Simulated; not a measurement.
# KAuCl4: ⁴¹K NMR of the central transition

Cell: a COD entry, ions relaxed with PBE at fixed cell.

Space group P2_1/c (No. 14); a = 8.6190, b = 6.3500, c = 12.1690 Å, β = 95.72°.

```csv
site,Wyckoff,site symmetry,x,y,z
K,4e,1,0.7881,0.4517,0.3178
Au5,2c,-1,0.0000,0.5000,0.0000
Au7,2d,-1,0.5000,0.5000,0.0000
Cl9,4e,1,0.8700,0.7988,0.0490
Cl13,4e,1,0.6677,0.2382,0.0710
Cl17,4e,1,0.5069,0.6554,0.1721
Cl21,4e,1,0.0980,0.4508,0.1824
```

One atom of each set is listed.

Method: Kohn–Sham DFT, PBE, plane waves and PAW, scalar-relativistic, 420 eV cutoff, Γ-centred 4×5×3 k-points, Fermi–Dirac smearing 0.02 eV.

⁴¹K has I = 3/2 and Q = 73.40 mb (Pyykkö 2018); at 35.2 T its Larmor frequency is ν₀ = 38.4 MHz. Only the quadrupole interaction is simulated: positions count from each site's isotropic chemical shift, and J coupling is left out, as are shift anisotropy and dipolar coupling, which fast spinning averages.

**Question.** Give C_Q, η, the quadrupolar product P_Q = |C_Q|(1 + η²/3)^½, the second-order isotropic shift and the breadth of the pattern (fast magic-angle spinning) for each K site.

**Answer.** 

```csv
site,first shell,C_Q (MHz),η,P_Q (MHz),δ_QIS (ppm),breadth (kHz)
K,9 Cl at 3.14–3.56 Å; also 1 Cl at 4.06 Å,-1.37,0.34,1.39,-32.7,2.90
```

δ_QIS = −(ν_Q²/30ν₀²)[I(I+1) − 3/4](1 + η²/3) × 10⁶ ppm with ν_Q = 3|C_Q|/[2I(2I−1)]; it falls as 1/B₀² in ppm, and the breadth as 1/B₀ in kHz.

Cost: the run behind this (24 atoms in its input) needed 5.7 min on one thread of Arm Neoverse V2. Launch command: `dft run input.yaml --threads 1 --pin off --max-ram 3072MiB --backend cpu --events-out ev --progress --plain --runs-dir out`. The host was shared with other jobs. The program was a development build.
